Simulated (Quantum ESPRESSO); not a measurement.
**HfPbO3: zone-centre phonons under several settings**

```
Pb Hf O
1.0
     4.15548    0.00000    0.00000
     0.00000    4.15548    0.00000
     0.00000    0.00000    4.15548
Pb Hf O
1 1 3
Direct
  0.00000 0.00000 0.00000
  0.50000 0.50000 0.50000
  0.50000 0.50000 0.00000
  0.50000 0.00000 0.50000
  0.00000 0.50000 0.50000
```

The cell comes from a database or a generator and needn't be the stable form of this composition.

All runs used Quantum ESPRESSO 7.5; k mesh 4 × 4 × 4, shifted; relaxed cell; no spin polarisation; occupations smeared at first, fixed for the response.

```csv
level,potentials,cutoff (eV),volume (Å³/atom),lowest optical mode without the field (cm⁻¹),highest optical mode without the field (cm⁻¹),sum of the Born charges (e)
PBEsol,GBRV 1.5 PBEsol,612,?,?,?,?
PBE,JTH 2.0 PBE,707,14.24,99i,543,0.08
```

What stands in the row left open?

Volume 13.90 Å³/atom; lowest optical mode without the field 112i cm⁻¹; highest optical mode without the field 580 cm⁻¹; sum of the Born charges 0.11 e.

Values marked i are imaginary: the cell is unstable against those modes at that level, or the meshes are too thin.

Caveats: some modes are imaginary.

For the row left open. Caveat: the mesh is thin for the dielectric tensor, Born charges and intensities, which usually come out too large; some modes are imaginary; the Born charges break their sum rule by 0.11 e, a sign of too thin a mesh.

Wall times: PBEsol phonon run, 17 min; PBE phonon run, 22 min. They ran on one thread of AMD EPYC 7R43 (Zen 3). The times give a sense of scale, and aren't a controlled comparison. The hosts were shared with other jobs.
